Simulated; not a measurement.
**Al₂O₃: rattling a relaxed structure**

It was relaxed at this level from a Materials Project cell.

The calculation used an electronic-structure code, DFT PBE, scalar-relativistic, plane waves, PAW. Cutoff 420 eV; k points 6×6×6 on the computed 10-atom cell (Γ-centred); Gaussian smearing, width 0.02 eV; no spin polarisation.

The cell below (10 atoms, space group R-3 (No. 148)) is relaxed within its symmetry.

```
Al O
1.0
     2.42484    1.39998    4.52374
    -2.42484    1.39998    4.52374
     0.00000   -2.79996    4.52374
Al O
4 6
Cartesian
  0.0000 0.0000 0.0000
  0.0000 0.0000 6.7856
  0.0000 0.0000 9.4057
  0.0000 0.0000 4.1655
  0.6999 -1.3117 5.5387
  1.4860 -0.0497 8.0326
  -0.7860 -1.2620 8.0326
  0.7860 1.2620 5.5387
  -1.4860 0.0497 5.5387
  -0.6999 1.3117 8.0326
```

For the test it was strained at random (σ = 1.5 % a component), the atoms were moved at random (σ = 0.10 Å), and all was relaxed again on a coarse 4×4×4 mesh (in the run’s order of axes) with 0.10 eV smearing, with no symmetry imposed.

Task: Does it come back?

Result: It returns, within 1 meV/atom of the unmoved cell on that mesh and with the same symmetry when read at 0.1 Å. So it is stable against the distortions that fit this cell and that this random move excites. Modes that don't fit the cell aren't tested. Another cell of Al2O3 relaxed alike, in R-3c (a cell as deposited in COD), lies 64 meV/atom lower, so this cell isn't the stable form at this level.

Wall-clock times with 10 atoms in the input, where recorded: PBE single point, 3.8 s; PBE cell relaxation (3 runs), 48 s to 2.7 min each. They ran on one thread of Intel Xeon at 2.5 GHz (Skylake/Cascade Lake). The times give a sense of scale, and aren't a controlled comparison. The hosts were shared, and the program was a development build.
